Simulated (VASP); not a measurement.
# Si2N2O (Sinoite) (Cmc2_1) in VASP: further runs

Runs on Si2N2O (Sinoite). Level: PBEsol. Tasks: single point.

Program: VASP 6.6.1. These are calculated values, not measurements. Logs are shortened: lines on timing, memory, paths and dates and some standing lists are left out, and cuts for length are marked.

## 1. The crystal as given

It takes space group Cmc2_1 (No. 36, orthorhombic). Conventional cell: a = 8.869 Å, b = 5.493 Å, c = 4.849 Å, α = 90.00°, β = 90.00°, γ = 90.00°. Around Si (site symmetry 1) lie 1 O at 1.65 Å and 3 N at 1.67 to 1.76 Å. Around O (site symmetry m) lie 2 Si at 1.65 Å. N (site symmetry 1) has 3 Si at 1.67 to 1.76 Å as nearest neighbours.

## 2. Single point, PBEsol

Contents of INCAR:

```
SYSTEM = Si2N2O
PREC = Accurate
ENCUT = 550
EDIFF = 1E-7
ISMEAR = 0
SIGMA = 0.05
LREAL = .False.
LASPH = .True.
NELM = 100
ALGO = Normal
ISIF = 2
LWAVE = .False.
LCHARG = .False.
GGA = PS
NBANDS = 35
ADDGRID = .False.
```

Contents of KPOINTS:

```
regular mesh
0
Gamma
  2 2 2
  0 0 0
```

Contents of POSCAR:

```
Si2N2O
1.0
    4.4345000000     -2.7465000000      0.0000000000
    4.4345000000      2.7465000000      0.0000000000
    0.0000000000      0.0000000000      4.8490000000
Si O N
4 2 4
Direct
    0.0278000000      0.3338000000      0.2310000000
    0.9722000000      0.6662000000      0.7310000000
    0.6662000000      0.9722000000      0.2310000000
    0.3338000000      0.0278000000      0.7310000000
    0.7875000000      0.2125000000      0.2700000000
    0.2125000000      0.7875000000      0.7700000000
    0.0913000000      0.3441000000      0.8760000000
    0.9087000000      0.6559000000      0.3760000000
    0.6559000000      0.9087000000      0.8760000000
    0.3441000000      0.0913000000      0.3760000000
```

Potentials or basis: VASP PAW PBE potentials, release 64 (Si, O, N).

The run is started by

```sh
> cat potpaw_PBE.64/Si/POTCAR potpaw_PBE.64/O/POTCAR potpaw_PBE.64/N/POTCAR > POTCAR
> mpirun -np 1 vasp_std > vasp.out
```

OUTCAR:

```text
SYSTEM = Si2N2O
   PREC = Accurate
   ENCUT = 550
   EDIFF = 1E-7
   ISMEAR = 0
   LREAL = .False.
   LASPH = .True.
   NELM = 100
   ISIF = 2
   GGA = PS

 Found      6 irreducible k-points:

 Following reciprocal coordinates:
            Coordinates               Weight
  0.000000  0.000000  0.000000      1.000000
  0.500000  0.000000  0.000000      2.000000
  0.500000  0.500000  0.000000      1.000000
  0.000000  0.000000  0.500000      1.000000
  0.500000  0.000000  0.500000      2.000000
  0.500000  0.500000  0.500000      1.000000
   k-points           NKPTS =      6   k-points in BZ     NKDIM =      6   number of bands    NBANDS=     35
   number of dos      NEDOS =    301   number of ions     NIONS =     10
   total plane-waves  NPLWV =  64000
   dimension x,y,z NGX =    40 NGY =   40 NGZ =   40
   dimension x,y,z NGXF=    80 NGYF=   80 NGZF=   80
   ions per type =               4   2   4
   NGX,Y,Z   is equivalent  to a cutoff of  12.75, 12.75, 13.71 a.u.
   NGXF,Y,Z  is equivalent  to a cutoff of  25.50, 25.50, 27.43 a.u.
 SYSTEM =  Si2N2O
   PREC   = accura    normal or accurate (medium, high low for compatibility)
   ISTART =      0    job   : 0-new  1-cont  2-samecut
   ICHARG =      2    charge: 1-file 2-atom 10-const
   ISPIN  =      1    spin polarized calculation?
   LNONCOLLINEAR =      F non collinear calculations
   LSORBIT =      F    spin-orbit coupling
   LASPH  =      T    aspherical Exc in radial PAW
   ENCUT  =  550.0 eV  40.42 Ry    6.36 a.u.   9.97  9.97  9.27*2*pi/ulx,y,z
   NELM   =    100;   NELMIN=  2; NELMDL= -5     # of ELM steps
   EDIFF  = 0.1E-06   stopping-criterion for ELM
   LREAL  =      F    real-space projection
   EDIFFG = 0.1E-05   stopping-criterion for IOM
   NSW    =      0    number of steps for IOM
   IBRION =     -1    ionic relax: 0-MD 1-quasi-New 2-CG
   NFREE  =      0    steps in history (QN), initial steepest desc. (CG)
   ISIF   =      2    stress and relaxation
   ISYM   =      2    0-nonsym 1-usesym 2-fastsym
   POTIM  = 0.5000    time-step for ionic-motion
   TEBEG  =    0.0;   TEEND  =   0.0 temperature during run
   PSTRESS=    0.0 pullay stress
   NELECT =      48.0000    total number of electrons
   NUPDOWN=      -1.0000    fix difference up-down
   EMIN   =  10.00;   EMAX   =-10.00  energy-range for DOS
   EFERMI =   0.00;   METHOD = LEGACY
   ISMEAR =     0;   SIGMA  =   0.05  broadening in eV -4-tet -1-fermi 0-gaus
   EFERMI_NEDOS =   21; number of points for ismear=-14 and -15
   IALGO  =     38    algorithm
   IMIX   =      4    mixing-type and parameters
     AMIX     =   0.40;   BMIX     =  1.00
     AMIX_MAG =   1.60;   BMIX_MAG =  1.00
  volume/ion in A,a.u.               =      11.81        79.71
  Fermi-wavevector in a.u.,A,eV,Ry     =   1.212606  2.291493 20.006192  1.470414
  Thomas-Fermi vector in A             =   2.348085
   LORBIT       =      0    0 simple, 1 ext, 2 COOP (PROOUT), +10 PAW based schemes
   GGA     = PS    functional components
   LHFCALC =     F    Hartree Fock is set to
   AEXX    =    0.0000 exact exchange contribution
   IVDW    =     0    specifies the selected vdW correction
   LEPSILON=     F    determine dielectric tensor
   LRPA    =     F    only Hartree local field effects (RPA)
 non-spin polarized calculation
 Gauss-broadening in eV      SIGMA  =   0.05
  energy-cutoff  :      550.00
  volume of cell :      118.12
 maximum number of plane-waves:      3488
 NGX is ok and might be reduce to    40
   NGX = 19   NGY = 19   NGZ = 19

 number of electron      48.0000002 magnetization

 Free energy of the ion-electron system (eV)
  ---------------------------------------------------
  ext. energy  EPLUGINS =         0.00000000
  ---------------------------------------------------
  free energy    TOTEN  =       -84.77506450 eV

  energy without entropy =      -84.77506450  energy(sigma->0) =      -84.77506450

 E-fermi :   4.2044     XC(G=0): -10.0089

 val. band max:        3.9691123633   @ k =   0.0000   0.0000   0.0000
 cond. band min:       9.0656166506   @ k =   0.0000   0.0000   0.0000
 fundamental gap:      5.0965042872
 Fermi energy:         4.2043701787

 k-point     1 :       0.0000    0.0000    0.0000
  band No.  band energies     occupation
      1     -15.0665      2.00000
      2     -14.4513      2.00000
      3     -12.2851      2.00000
      4     -10.5601      2.00000
      5     -10.5249      2.00000
      6     -10.4029      2.00000
[... 27 lines left out ...]
     34      13.3735      0.00000
     35      14.0607      0.00000

 k-point     2 :       0.5000    0.0000    0.0000
  band No.  band energies     occupation
      1     -14.8134      2.00000
      2     -14.5068      2.00000
      3     -12.2142      2.00000
      4     -11.8920      2.00000
      5     -10.1157      2.00000
      6     -10.1058      2.00000
[... 27 lines left out ...]
     34      13.5191      0.00000
     35      13.8398      0.00000

 k-point     3 :       0.5000    0.5000    0.0000
  band No.  band energies     occupation
      1     -14.6590      2.00000
      2     -14.4688      2.00000
      3     -13.1154      2.00000
      4     -10.5212      2.00000
      5     -10.4744      2.00000
      6     -10.4042      2.00000
[... 27 lines left out ...]
     34      13.7847      0.00000
     35      13.9255      0.00000

 k-point     4 :       0.0000    0.0000    0.5000
  band No.  band energies     occupation
      1     -14.7244      2.00000
      2     -14.7244      2.00000
      3     -11.6263      2.00000
      4     -11.6263      2.00000
      5     -10.4235      2.00000
      6     -10.4235      2.00000
[... 27 lines left out ...]
     34      13.1942      0.00000
     35      15.0540      0.00000

 k-point     5 :       0.5000    0.0000    0.5000
  band No.  band energies     occupation
      1     -14.6268      2.00000
      2     -14.6268      2.00000
      3     -11.4329      2.00000
      4     -11.4329      2.00000
      5     -11.1136      2.00000
      6     -11.1136      2.00000
[... 27 lines left out ...]
     34      13.8245      0.00000
     35      14.3005      0.00000

 k-point     6 :       0.5000    0.5000    0.5000
  band No.  band energies     occupation
      1     -14.5501      2.00000
      2     -14.5501      2.00000
      3     -12.0903      2.00000
      4     -12.0903      2.00000
      5     -10.4188      2.00000
      6     -10.4188      2.00000
[... 27 lines left out ...]
     34      14.1289      0.00000
     35      14.5744      0.00000

------------------------ aborting loop because EDIFF is reached ----------------------------------------

  FORCE on cell =-STRESS in cart. coord.  units (eV):
  Direction    XX          YY          ZZ          XY          YZ          ZX
  --------------------------------------------------------------------------------------
  -------------------------------------------------------------------------------------
  Total        0.5554553      6.2735982      0.7388315      0.0000000      0.0000000      0.0000000
  in kB        7.5344790     85.0982919     10.0218875      0.0000000      0.0000000      0.0000000
  external PRESSURE =      34.2182194 kB  Pullay stress =       0.0000000 kB

 VOLUME and BASIS-vectors are now :
 -----------------------------------------------------------------------------
  energy-cutoff  :      550.00
  volume of cell :      118.12
      direct lattice vectors                 reciprocal lattice vectors
     4.434500000 -2.746500000  0.000000000     0.112752283 -0.182049882  0.000000000
     4.434500000  2.746500000  0.000000000     0.112752283  0.182049882  0.000000000
     0.000000000  0.000000000  4.849000000     0.000000000  0.000000000  0.206228088

 POSITION                                       TOTAL-FORCE (eV/Angst)
 -----------------------------------------------------------------------------------
      1.60352      0.84043      1.12012        -1.682336     -0.768525     -1.268763
      7.26548     -0.84043      3.54462         1.682336      0.768525     -1.268763
      7.26548      0.84043      1.12012         1.682336     -0.768525     -1.268763
      1.60352     -0.84043      3.54462        -1.682336      0.768525     -1.268763
      4.43450     -1.57924      1.30923        -0.000000     -0.093125      0.111895
      4.43450      1.57924      3.73373        -0.000000      0.093125      0.111895
      1.93078      0.69432      4.24772        -0.572813     -0.736519      1.212816
      6.93822     -0.69432      1.82322         0.572813      0.736519      1.212816
      6.93822      0.69432      4.24772         0.572813     -0.736519      1.212816
      1.93078     -0.69432      1.82322        -0.572813      0.736519      1.212816
 -----------------------------------------------------------------------------------
    total drift:                               -0.000000     -0.000000     -0.000362

  FREE ENERGIE OF THE ION-ELECTRON SYSTEM (eV)
  ---------------------------------------------------
  free  energy   TOTEN  =       -84.7750644981 eV

  energy  without entropy=      -84.7750644981  energy(sigma->0) =      -84.77506450
```

It took 26 s on 1 thread of Intel Xeon Platinum 8488C (Sapphire Rapids), shared host; peak memory 0.23 GiB.

These settings aren't checked as converged: the numbers below hold their error.

Results:

```yaml
Free_energy: -84.7751 eV
Pressure: 3.4 GPa
Largest_force: 2.243 eV/Å
Band_gap_on_the_k_mesh: 5.10 eV, direct
```

Caveat: the k mesh is coarse (spacing up to 0.67 Å⁻¹), so the values aren't converged; the PAW data sets were made with another functional, which shifts forces and pressure a little.

## 3. Single point, PBEsol

INCAR, as its differences from that of step 2:

```diff
@@ -2,3 +2,3 @@
 PREC = Accurate
-ENCUT = 550
+ENCUT = 700
 EDIFF = 1E-7
```

KPOINTS is that of step 2.

POSCAR is that of step 2.

Potentials or basis: VASP PAW PBE potentials, release 64 (Si, O, N).

The run is started by

```sh
> cat potpaw_PBE.64/Si/POTCAR potpaw_PBE.64/O/POTCAR potpaw_PBE.64/N/POTCAR > POTCAR
> mpirun -np 1 vasp_std > vasp.out
```

Wall time 37 s (1 thread of Intel Xeon Platinum 8488C (Sapphire Rapids), shared host); peak memory 0.29 GiB.

The run converged, but some of its settings lie outside the range that counts as converged, so its numbers aren't taken as properties of the crystal.

What came out:

* Free energy: -84.8051 eV
* Pressure: 3.3 GPa
* Largest force: 2.250 eV/Å
* Band gap on the k mesh: 5.10 eV, direct

Caveat: the k mesh is coarse (spacing up to 0.67 Å⁻¹), so the values aren't converged; the PAW data sets were made with another functional, which shifts forces and pressure a little.

## 4. Single point, PBEsol

INCAR, as its differences from that of step 3:

```diff
@@ -2,3 +2,3 @@
 PREC = Accurate
-ENCUT = 700
+ENCUT = 400
 EDIFF = 1E-7
```

Contents of KPOINTS:

```
regular mesh
0
Gamma
  3 3 3
  0 0 0
```

POSCAR is that of step 3.

Potentials or basis: VASP PAW PBE potentials, release 64 (Si, O, N).

The run is started by

```sh
> cat potpaw_PBE.64/Si/POTCAR potpaw_PBE.64/O/POTCAR potpaw_PBE.64/N/POTCAR > POTCAR
> mpirun -np 1 vasp_std > vasp.out
```

OUTCAR:

```text
SYSTEM = Si2N2O
   PREC = Accurate
   ENCUT = 400
   EDIFF = 1E-7
   ISMEAR = 0
   LREAL = .False.
   LASPH = .True.
   NELM = 100
   ISIF = 2
   GGA = PS

 Found      8 irreducible k-points:

 Following reciprocal coordinates:
            Coordinates               Weight
  0.000000  0.000000  0.000000      1.000000
  0.333333 -0.000000  0.000000      4.000000
  0.333333  0.333333  0.000000      2.000000
 -0.333333  0.333333  0.000000      2.000000
  0.000000  0.000000  0.333333      2.000000
  0.333333 -0.000000  0.333333      8.000000
   k-points           NKPTS =      8   k-points in BZ     NKDIM =      8   number of bands    NBANDS=     35
   number of dos      NEDOS =    301   number of ions     NIONS =     10
   total plane-waves  NPLWV =  41472
   dimension x,y,z NGX =    36 NGY =   36 NGZ =   32
   dimension x,y,z NGXF=    72 NGYF=   72 NGZF=   64
   ions per type =               4   2   4
   NGX,Y,Z   is equivalent  to a cutoff of  11.47, 11.47, 10.97 a.u.
   NGXF,Y,Z  is equivalent  to a cutoff of  22.95, 22.95, 21.94 a.u.
 SYSTEM =  Si2N2O
   PREC   = accura    normal or accurate (medium, high low for compatibility)
   ISTART =      0    job   : 0-new  1-cont  2-samecut
   ICHARG =      2    charge: 1-file 2-atom 10-const
[... 70 lines left out ...]
      6     -10.4176      2.00000
[... 217 lines left out ...]
     34      13.7365      0.00000
     35      14.2827      0.00000

 [... further k-points ...]

------------------------ aborting loop because EDIFF is reached ----------------------------------------

  FORCE on cell =-STRESS in cart. coord.  units (eV):
  Direction    XX          YY          ZZ          XY          YZ          ZX
  --------------------------------------------------------------------------------------
  -------------------------------------------------------------------------------------
  Total       -2.4186550      3.2916898     -2.2562777      0.0000000      0.0000000      0.0000000
  in kB      -32.8078723     44.6501620    -30.6053037      0.0000000      0.0000000      0.0000000
  external PRESSURE =      -6.2543380 kB  Pullay stress =       0.0000000 kB

 VOLUME and BASIS-vectors are now :
 -----------------------------------------------------------------------------
  energy-cutoff  :      400.00
  volume of cell :      118.12
      direct lattice vectors                 reciprocal lattice vectors
     4.434500000 -2.746500000  0.000000000     0.112752283 -0.182049882  0.000000000
     4.434500000  2.746500000  0.000000000     0.112752283  0.182049882  0.000000000
     0.000000000  0.000000000  4.849000000     0.000000000  0.000000000  0.206228088

 POSITION                                       TOTAL-FORCE (eV/Angst)
 -----------------------------------------------------------------------------------
      1.60352      0.84043      1.12012        -1.706089     -0.755865     -1.254853
      7.26548     -0.84043      3.54462         1.706089      0.755865     -1.254853
      7.26548      0.84043      1.12012         1.706089     -0.755865     -1.254853
      1.60352     -0.84043      3.54462        -1.706089      0.755865     -1.254853
      4.43450     -1.57924      1.30923         0.000000     -0.109735      0.136744
      4.43450      1.57924      3.73373         0.000000      0.109735      0.136744
      1.93078      0.69432      4.24772        -0.542597     -0.746360      1.186481
      6.93822     -0.69432      1.82322         0.542597      0.746360      1.186481
      6.93822      0.69432      4.24772         0.542597     -0.746360      1.186481
      1.93078     -0.69432      1.82322        -0.542597      0.746360      1.186481
 -----------------------------------------------------------------------------------
    total drift:                               -0.000001     -0.000000     -0.001745

  FREE ENERGIE OF THE ION-ELECTRON SYSTEM (eV)
  ---------------------------------------------------
  free  energy   TOTEN  =       -84.8472355795 eV

  energy  without entropy=      -84.8472355795  energy(sigma->0) =      -84.84723558
```

stdout:

```text
POSCAR found type information on POSCAR SiO N
 POSCAR found :  3 types and      10 ions
 scaLAPACK will be used
 -----------------------------------------------------------------------------
|                                                                             |
|                                                                             |
|     You enforced a specific xc type in the INCAR file but a different       |
|     I HOPE YOU KNOW WHAT YOU ARE DOING!                                     |
|                                                                             |
 -----------------------------------------------------------------------------

 LDA part: xc-table for (Slater+PW92), standard interpolation
 POSCAR, INCAR and KPOINTS ok, starting setup
 FFT: planning ... GRIDC
 FFT: planning ... GRID_SOFT
 FFT: planning ... GRID
 WAVECAR not read
 entering main loop
```

It took 18 s on 1 thread of Intel Xeon Platinum 8488C (Sapphire Rapids), shared host; peak memory 0.19 GiB.

These settings aren't checked as converged: the numbers below hold their error.

Results:

```yaml
Free_energy: -84.8472 eV
Largest_force: 2.249 eV/Å
Band_gap_on_the_k_mesh: 5.10 eV, direct
```

Caveat: the k mesh is coarse (spacing up to 0.45 Å⁻¹), so the values aren't converged; the cutoff is under 1.25 times the usual one of these potentials, so pressure, stress and relaxed cells hold a basis-set (Pulay) error; the PAW data sets were made with another functional, which shifts forces and pressure a little.

## 5. Single point, PBEsol

INCAR, as its differences from that of step 4:

```diff
@@ -2,6 +2,6 @@
 PREC = Accurate
-ENCUT = 400
+ENCUT = 450
 EDIFF = 1E-7
 ISMEAR = 0
-SIGMA = 0.05
+SIGMA = 0.5
 LREAL = .False.
```

KPOINTS is that of step 4.

POSCAR is that of step 4.

The run is started by

```sh
> cat potpaw_PBE.64/Si/POTCAR potpaw_PBE.64/O/POTCAR potpaw_PBE.64/N/POTCAR > POTCAR
> mpirun -np 1 vasp_std > vasp.out
```

Run time: 22 s. Hardware: 1 thread of Intel Xeon Platinum 8488C (Sapphire Rapids), shared host; peak memory 0.2 GiB.

The run converged, but some of its settings lie outside the range that counts as converged, so its numbers aren't taken as properties of the crystal.

Results:

- Free energy: -84.8199 eV
- Largest force: 2.238 eV/Å
- Band gap on the k mesh: 5.10 eV, direct

Caveat: the k mesh is coarse (spacing up to 0.45 Å⁻¹), so the values aren't converged; the cutoff is under 1.25 times the usual one of these potentials, so pressure, stress and relaxed cells hold a basis-set (Pulay) error; the PAW data sets were made with another functional, which shifts forces and pressure a little.

## 6. For comparison

An earlier run on the cell as given: functional PBE; potentials or basis VASP PAW PBE potentials, release 64 (Si, O, N); cutoff 520 eV; k mesh 6 × 6 × 6; occupations fermi-dirac, width 0.05 eV; no spin polarisation.

* Pressure: 6.2 GPa
* Largest force: 2.204 eV/Å
* Band gap on the k mesh: 5.21 eV, direct
